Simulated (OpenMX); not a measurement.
MnRh:

```
CELL_PARAMETERS angstrom
3.04400 0.00000 0.00000
0.00000 3.04400 0.00000
0.00000 0.00000 3.04400
ATOMIC_POSITIONS crystal
Rh 0.50000 0.50000 0.50000
Mn 0.00000 0.00000 0.00000
```

Alike in all runs: program OpenMX 3.8.5; functional PBE; potentials or basis OpenMX 2013 PBE set, Rh7.0-s3p2d2, Mn6.0-s3p2d2, grid cutoff 400 Ry; k mesh 7 × 7 × 7; occupations fermi-dirac, width 0.05 eV.

The same cell was started in several ways:

```csv
start,free energy over the lowest (meV/atom),net moment (μB),site or absolute moments (μB),gap
"collinear spin, antiferromagnetic start of up to 4 μB",0.0,-4.07,Rh -0.33; Mn -3.75,none (metal or under the smearing width)
"collinear spin, ferromagnetic start of up to 4 μB",0.0,4.07,Rh +0.33; Mn +3.75,none (metal or under the smearing width)
"collinear spin, zero start",693.4,0.00,-,none (metal or under the smearing width)
"collinear spin, ferromagnetic start of up to 5.5 μB",0.0,4.07,Rh +0.33; Mn +3.75,none (metal or under the smearing width)
"collinear spin, random start of up to 1.83 μB",0.0,-4.07,Rh -0.33; Mn -3.75,none (metal or under the smearing width)
"collinear spin, ferrimagnetic start of up to 2 μB",0.0,-4.07,Rh -0.33; Mn -3.75,none (metal or under the smearing width)
```

The spin-polarised runs without a constraint all converged, yet they end up to 693 meV/atom apart: a converged run can sit in a state that isn't the lowest. A still lower state may exist.

Caveats: the basis of atomic orbitals isn't converged, which shifts pressures, moduli and gaps.

Run times: 6 timed runs behind this (PBE single point; inputs of 2 atoms) needed 1.8 to 2.2 min of wall time each (median 2.1 min), on one thread of AMD EPYC 9R45 (Zen 5). Launch command: `openmx MnRh.dat -nt 1 > MnRh.std`. The hosts were shared with other jobs, which can slow a run.
